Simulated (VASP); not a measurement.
Si11C12 (a cell with a defect), 23 atoms in the cell. The cell holds a defect, 23 atoms: a = 9.245 Å, b = 6.163 Å, c = 6.163 Å, α = 60.00°, β = 60.00°, γ = 60.00°. 

```yaml
Program: VASP 6.6.1
Task: single point
Functional: PBEsol
Potentials_or_basis: VASP PAW PBE potentials, release 64 (Si, C)
Cutoff: 450 eV
k_mesh: 2 × 3 × 3
Occupations: gaussian, width 0.03 eV
Spin: collinear spin, ferromagnetic start
Starting_moments: "[0.0, 0.0, 0.0, 0.0, 0.0, 0.0, 0.0, 0.0, 0.0, 0.0, 0.0, 0.25, 0.25, 0.25, 0.0, 0.0, 0.0, 0.0, 0.0, 0.25, 0.0, 0.0, 0.0] μB"
Dq: -1
Further_INCAR_settings: LREAL = Auto; ALGO = Normal; EDIFF = 1e-05; NBANDS = 67; ISYM = 0; NELECT = 93.0
```

Potentials or basis: VASP PAW PBE potentials, release 64 (Si, C).

The run is started by

```sh
$ cat potpaw_PBE.64/Si/POTCAR potpaw_PBE.64/C/POTCAR > POTCAR
$ mpirun -np 4 vasp_std > vasp.out
```

Hardware: 4 MPI ranks on AMD EPYC 7R43 64-Core Processor (Zen 3), on a shared host.

How long does it take, and how much memory?

Wall time 6.6 min on 4 MPI ranks on AMD EPYC 7R43 64-Core Processor (Zen 3) (shared host), peak memory 0.52 GiB a rank. Counts: scf iterations 15, k points 10.
